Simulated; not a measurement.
The calculation used DFT PBE, scalar-relativistic, plane waves, PAW. All cells share a 420 eV cutoff and Γ-centred k meshes spaced at most about 0.3 Å⁻¹ (about 0.25 or finer for metals, 2π included). No spin polarisation.

All energies are static (0 K, no zero-point motion).

Compare these two cells of YbAg, each relaxed at this level.

A.

Space group Pnma (No. 62). a = 7.501 Å, b = 4.658 Å, c = 5.982 Å, α = 90.00°, β = 90.00°, γ = 90.00°
| atom | site | symmetry | x | y | z |
| --- | --- | --- | --- | --- | --- |
| Yb | 4c | .m. | 0.1789 | 0.2500 | 0.1362 |
| Ag | 4c | .m. | 0.0383 | 0.2500 | 0.6376 |

B.

Space group Fm-3m (No. 225). a = 6.115 Å, b = 6.115 Å, c = 6.115 Å, α = 90.00°, β = 90.00°, γ = 90.00°
```
atom  site  symmetry       x       y       z
  Yb    4b      m-3m  0.5000  0.0000  0.0000
  Ag    4a      m-3m  0.0000  0.0000  0.0000
```

**Question.** Which would you expect to be lower, and how large is the difference?

**Answer.** A is lower, by 203 meV/atom. A has the FeB type, space group Pnma (No. 62), 26.1 Å³/atom and no gap on its mesh; B has the rock salt type, space group Fm-3m (No. 225), 28.6 Å³/atom and no gap. Counting all near atoms (those within 1.25 times the shortest distance at each site; a plus sign parts nearer from farther groups), A has Yb 7+2, Ag 9 and B has Yb 6, Ag 6. The denser one is the lower, and pressure would at first widen the difference. Origin: A, reached from a cell as deposited in COD; B, invented. Checks on B: no imaginary mode at Γ (other wave vectors untested).

The 4f shell of Yb is treated without a Hubbard U.
